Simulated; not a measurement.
**LaBi under changes of volume**

One of the cells (35.368 Å³/atom); the others are scaled copies at fixed shape and fractional positions:

```
Bi La
1.0
     0.00000    3.28250    3.28250
     3.28250    0.00000    3.28250
     3.28250    3.28250    0.00000
Bi La
1 1
Direct
  0.50000 0.50000 0.50000
  0.00000 0.00000 0.00000
```

* Program: an electronic-structure code
* Functional: r2SCAN
* Potentials or basis: built-in PAW
* Cutoff: 500 eV (not typed: the program's choice for these potentials)
* k mesh: 7 × 7 × 7
* Occupations: fermi-dirac, width 0.05 eV
* Spin: spin-orbit coupling, no magnetisation

```tsv
volume (Å³/atom)	energy over the lowest point (meV/atom)	pressure (GPa)
33.246	62.28	6.2
33.954	38.21	4.7
34.661	20.49	3.3
35.368	?	?
36.076	1.90	0.9
36.783	0.00	-0.1
37.490	2.42	-1.0
```

Task: What does the run at 35.368 Å³/atom give?

Result: Energy over the lowest point 8.55 meV/atom; pressure 2.1 GPa.

Worked out: A Birch-Murnaghan fit of order 3 (a polynomial in V^(-2/3)) to the other rows has its minimum at 36.73 Å³/atom with B0 = V·E''(V) = 51 GPa and B' = 3.9. It gives 8.58 meV/atom at 35.368 Å³/atom, against the run's 8.55, and -dE/dV = 2.1 GPa, against 2.1.

Energies are extrapolated to zero smearing.

Caveats: the magnetic or orbital state may not be the lowest; the PAW data sets come from PBE, with cores solved anew for the run's functional, which leaves a small shift of forces and pressure.

Run times: 7 timed runs behind this (r2SCAN single point with spin-orbit coupling; inputs of 2 atoms) took 9 to 12 s of wall time each (median 9.2 s), on 2 threads of AMD EPYC 7B13 (Zen 3). Launch command: `dft run input.yaml --threads 2 --pin off --max-ram 5120MiB --backend cpu --events-out ev --progress --plain --runs-dir out`. The hosts were shared with other jobs. The program was a development build.
